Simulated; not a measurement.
## Stress against strain in Cu

```yaml
crystal:
  lattice:
    - [0.00000, 1.80750, 1.80750]
    - [1.80750, 0.00000, 1.80750]
    - [1.80750, 1.80750, 0.00000]
  atoms:
    - { symbol: Cu, position: [0.00000, 0.00000, 0.00000] }
```

The cell is COD entry 5000216, as deposited and not checked against the literature; nothing was relaxed.

The calculation used DFT, PBE, all-electron LAPW, scalar-relativistic.

Sampling and basis: a Γ-centred 19×19×19 k mesh, Fermi–Dirac smearing of 0.08 eV, basis error target 0.25 meV/atom, no spin polarisation.

The strain is applied along the Cartesian axes of the cell as listed (the other components stay zero). Fractional coordinates are held (clamped ions).

σ is the change of stress from the unstrained cell, whose pressure is 1.69 GPa (positive in compression); in σ tension is positive, so slopes are stress–strain coefficients at that pressure. In a metal the k mesh adds noise.

Only quantities that a quadratic follows smoothly over the whole series are listed; rougher ones are left out.

```
εxx = εyy  σzz (GPa)  σxx (GPa)
  -0.0300      -9.19     -11.39
  -0.0100      -2.81      -3.35
   0.0000       0.00       0.00
   0.0100       2.57       2.96
   0.0200       4.88       5.59
   0.0300       6.94       7.93
```

Problem. Fit the series and read off the stiffness at zero strain.

Solution. Least-squares fits y = p0 + p1 x + p2 x² to the rows give σzz (GPa): p1 = 269, p2 = -1300; σxx (GPa): p1 = 321, p2 = -1900. So 2 C12 = 269 GPa and C11 + C12 = 321 GPa.

Problem. One run, at εxx = εyy = -0.0200, is withheld. Predict its row.

Solution. The fits give -5.88, -7.20; the run gave -5.86, -7.13.

Run times: 7 timed runs behind this took 33 to 46 s of wall time each (median 37 s), on one thread of Intel Xeon Platinum 8259CL (Skylake/Cascade Lake) or Intel Xeon Platinum 8488C (Sapphire Rapids). Launch command of the longest: `dft run input.yaml --threads 1 --pin off --max-ram 3072MiB --backend cpu --events-out ev --progress --plain --runs-dir out`. The hosts were shared, so the times are rough. The program was a development build.
